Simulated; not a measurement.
LiZr8O16: frames of a relaxation, Li_i, charge +1, atoms relaxed at the host's cell

Computed with a plane-wave PAW code (scalar-relativistic, PAW set soft_2): PBE, no spin polarisation, 420 eV cutoff, k-mesh 2×2×2 shifted by half a step.

Positions in Å and forces in eV/Å; free energies count from the last frame, uniform background for the charge.

```
25
Lattice="-4.297 0.000 -5.292 5.190 5.242 -0.012 5.190 -5.242 -0.012" Properties=species:S:1:pos:R:3:forces:R:3 pbc="T T T" step=1 dE=0.199eV
Zr    3.851   -0.253   -1.050    0.849    0.023   -0.560
Zr    9.169   -0.193   -1.097    0.030   -0.097   -0.123
Zr    4.418   -2.363   -3.779    0.553    0.360    0.195
Zr    4.422    2.823   -3.727    0.045   -0.031    0.244
Zr    1.738   -2.833   -1.542   -0.325   -0.222   -0.111
Zr    1.757    2.415   -1.584    0.084    0.156   -0.442
Zr   -2.862    0.322   -4.336   -0.810   -0.439    0.930
Zr    2.155    0.226   -4.213   -0.035    0.084    0.044
O     5.755    0.802   -0.897   -0.453   -0.138   -0.030
O     0.566    0.907   -0.850    0.277    0.191    0.123
O     0.976   -3.576   -3.419   -0.005    0.030   -0.196
O     0.968    1.753   -3.502   -0.043    0.202    0.005
O    -1.294    1.416   -5.274   -0.670   -0.371    0.321
O     3.770    1.354   -5.204   -0.069    0.234   -0.022
O     2.782   -1.269   -2.753    0.241   -0.035    0.315
O     2.799    4.048   -2.740   -0.285    0.040   -0.116
O     3.365   -3.935   -2.563   -0.028    0.145   -0.302
O     3.305    1.267   -2.570    0.071   -0.142    0.165
O     2.293   -1.378   -0.051    0.625    0.536   -0.408
O     7.569   -1.323   -0.123    0.091   -0.328    0.064
O     5.199   -1.688   -1.860   -0.403    0.019    0.088
O     5.158    3.508   -1.821    0.112   -0.203    0.050
O     5.628   -0.782   -4.422    0.198   -0.084    0.024
O     0.390   -0.887   -4.466   -0.142   -0.035   -0.242
Li    6.042   -0.217   -2.469    0.093    0.104   -0.015
```

```
25
Lattice="-4.297 0.000 -5.292 5.190 5.242 -0.012 5.190 -5.242 -0.012" Properties=species:S:1:pos:R:3:forces:R:3 pbc="T T T" step=3 dE=0.028eV
Zr    3.887   -0.234   -1.068   -0.067   -0.019   -0.005
Zr    9.168   -0.189   -1.107    0.085    0.072   -0.027
Zr    4.438   -2.369   -3.774   -0.001   -0.004   -0.012
Zr    4.418    2.838   -3.731    0.079   -0.005   -0.093
Zr    1.729   -2.827   -1.550    0.055    0.066    0.015
Zr    1.760    2.408   -1.587    0.052   -0.084    0.099
Zr   -2.905    0.294   -4.304    0.084   -0.018    0.019
Zr    2.167    0.221   -4.208   -0.043   -0.065    0.039
O     5.744    0.809   -0.894   -0.129   -0.072   -0.058
O     0.560    0.916   -0.833   -0.156    0.001   -0.128
O     0.956   -3.572   -3.424   -0.057    0.049    0.000
O     0.989    1.765   -3.509   -0.015    0.013   -0.006
O    -1.355    1.379   -5.236   -0.096    0.020    0.025
O     3.759    1.375   -5.213   -0.075    0.002    0.027
O     2.816   -1.266   -2.739   -0.014    0.029   -0.077
O     2.769    4.041   -2.746   -0.074    0.055   -0.052
O     3.350   -3.933   -2.581   -0.042   -0.074    0.078
O     3.321    1.270   -2.561   -0.003   -0.011    0.046
O     2.343   -1.336   -0.092    0.107    0.010   -0.035
O     7.589   -1.347   -0.117    0.057    0.021   -0.042
O     5.193   -1.696   -1.854   -0.052   -0.023   -0.023
O     5.149    3.499   -1.818   -0.002    0.007    0.014
O     5.631   -0.796   -4.425    0.112    0.031   -0.001
O     0.405   -0.891   -4.484    0.106   -0.013    0.115
Li    6.038   -0.216   -2.458    0.088    0.010    0.084
```

```
25
Lattice="-4.297 0.000 -5.292 5.190 5.242 -0.012 5.190 -5.242 -0.012" Properties=species:S:1:pos:R:3:forces:R:3 pbc="T T T" step=7 dE=0.000eV
Zr    3.891   -0.227   -1.090    0.002    0.001    0.010
Zr    9.170   -0.188   -1.118    0.006    0.011   -0.011
Zr    4.443   -2.357   -3.782   -0.027   -0.018    0.002
Zr    4.425    2.840   -3.750   -0.007    0.008   -0.008
Zr    1.727   -2.813   -1.554    0.000    0.019    0.009
Zr    1.762    2.386   -1.578    0.002    0.000    0.003
Zr   -2.925    0.293   -4.300    0.014    0.001   -0.023
Zr    2.157    0.225   -4.207    0.002   -0.004   -0.011
O     5.723    0.824   -0.893   -0.008    0.006    0.017
O     0.534    0.924   -0.843    0.008   -0.013    0.000
O     0.948   -3.562   -3.435   -0.013   -0.008    0.017
O     0.973    1.758   -3.503   -0.006    0.001   -0.001
O    -1.379    1.384   -5.231   -0.002    0.001    0.004
O     3.737    1.381   -5.208   -0.004    0.000    0.001
O     2.816   -1.265   -2.762    0.002    0.000   -0.005
O     2.756    4.038   -2.763   -0.010    0.009    0.000
O     3.323   -3.940   -2.569    0.010   -0.003   -0.003
O     3.308    1.272   -2.555    0.009   -0.005    0.000
O     2.358   -1.324   -0.112   -0.001   -0.002   -0.003
O     7.588   -1.334   -0.143    0.003   -0.007    0.004
O     5.186   -1.700   -1.857    0.021    0.014   -0.004
O     5.145    3.505   -1.829   -0.004    0.003   -0.004
O     5.642   -0.807   -4.442    0.008   -0.001   -0.011
O     0.415   -0.893   -4.485    0.002    0.004   -0.001
Li    6.195   -0.275   -2.305   -0.005   -0.016    0.020
```

Time and hardware: 5 timed runs behind this needed 1.8 to 91 s of wall time each (median 23 s), on 8 threads of Arm Neoverse V2. Among them: PBE single point (24 atoms), 1.8 s; PBE cell relaxation (12 atoms), 23 s; PBE relaxation (25 atoms), 25 s; PBE phonon run, 91 s. Launch command: `dft run input.yaml --threads 8 --pin off --max-ram 16384MiB --backend cpu --events-out ev --progress --plain --runs-dir out`. The times give a sense of scale, and aren't a controlled comparison. The machines were shared, so the times are rough. The program was a development build.
